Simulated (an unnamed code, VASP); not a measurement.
**Be in VASP and in the unnamed code**

File INCAR:

```
ALGO = Normal ; EDIFF = 1E-6
EDIFFG = -0.01 ; ENCUT = 600
IBRION = 2 ; ISIF = 4
ISMEAR = 0 ; LASPH = True
LCHARG = False ; LREAL = False
LWAVE = False ; NELM = 80
NSW = 50 ; PREC = Accurate
SIGMA = 0.1
```

Contents of KPOINTS:

```
k-points
0
Gamma
  21 21 12
```

Contents of POSCAR:

```
Be
1.0
    2.1800013534      0.0000000000      0.0000000000
   -1.0900006767      1.8879365523      0.0000000000
    0.0000000000      0.0000000000      3.4470848812
Be
2
Direct
    0.3333333333      0.6666666667      0.2500000000
    0.6666666667      0.3333333333      0.7500000000
```

Input for the unnamed code:

```yaml
crystal:
  lattice:
    - [2.1800013534, 0.0, 0.0]
    - [-1.0900006767, 1.8879365523, 0.0]
    - [0.0, 0.0, 3.4470848812]
  atoms:
    - { symbol: Be, position: [0.3333333333, 0.6666666667, 0.25] }
    - { symbol: Be, position: [0.6666666667, 0.3333333333, 0.75] }
basis:
  ecutwfc: 420
kpoints:
  mp_grid: { grid: [21, 21, 12] }
hamiltonian:
  xc: lda
  pseudopotentials: { kind: paw }
scf:
  occupations: { method: gaussian, width: 0.1 }
output:
  forces: true
  stress: true
  eigenvalues: true
relax:
  adjacent_minimum: "off"
  f_tol: 0.01
  max_steps: 30
  cell: { stress_tol: 0.1, fix: [volume] }
```

Alike in both runs: task relaxation of shape and atoms at fixed volume; functional LDA; k mesh 21 × 21 × 12; occupations gaussian, width 0.1 eV; no spin polarisation.

|  | VASP | unnamed code |
| --- | --- | --- |
| version | VASP 6.6.1 | unnamed code |
| potentials or method | VASP PAW LDA potentials, release 64 (Be) | scalar-relativistic, plane waves, PAW |
| plane-wave cutoff (eV) | 600 | 420 |
| valence electrons in the cell | 4 | 4 |

```csv
,VASP,unnamed code,unnamed code less VASP
"gap on the k mesh at the Fermi level, each at its own relaxed structure (eV)",none,none,-
relaxed volume (Å³/atom),7.09,7.09,0.000
relaxed cell length with the largest relative difference (Å),3.450,3.450,-0.0004
```

A gap of «none» marks a metal or a gap that the smearing closes.

How long it took:

- unnamed code: 11 s of wall time on 1 thread of an Arm Neoverse N1, started by `dft run input.yaml --threads 1 --pin off --max-ram 3072MiB --backend cpu --events-out ev --progress --plain --runs-dir out`.

Each time is that of a single run on a shared host, so it is rough. The unnamed code's time covers its whole relaxation, of 3 steps. The unnamed code was a development build. These times show the scale of the cost.
